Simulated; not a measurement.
Runs of the program on Ag3Au. Symmetry: Pm-3m, No. 221, cubic system. The conventional cell has a = 4.111 Å, b = 4.111 Å, c = 4.111 Å, α = 90.00°, β = 90.00°, γ = 90.00°. Au (site symmetry m-3m) is surrounded by 12 Ag at 2.91 Å. Ag (site symmetry 4/mmm) is surrounded by 4 Au at 2.91 Å and 8 Ag at 2.91 Å. The cell comes from a database or a generator and needn't be the stable form of this composition.

| task | level | cutoff (eV) | basis error allowed | pressure (GPa) |
| --- | --- | --- | --- | --- |
| band structure | r2SCAN | 223 | 0.002 eV/atom | (a) |
| single point | PBEsol | 240 | 0.001 eV/atom | -4.7 |
| band structure | LDA | 223 | 0.002 eV/atom | -9.2 |
| band structure | PBEsol | 223 | 0.002 eV/atom | -4.7 |

Alike in all rows: potentials or basis all-electron LAPW, scalar-relativistic; no spin polarisation; cell as given; k mesh 7 × 7 × 7; smearing fermi-dirac 0.05 eV.

**Question.** Estimate the missing entries.

**Answer.** (a) -0.2.

Not every run made on this cell is shown here.

Time and hardware: 4 timed runs behind this (inputs of 4 atoms) took 19 to 26 s of wall time each, on 2 threads of Arm Neoverse V1 or Intel Xeon Platinum 8259CL (Skylake/Cascade Lake). The hosts were shared, and the program was a development build.
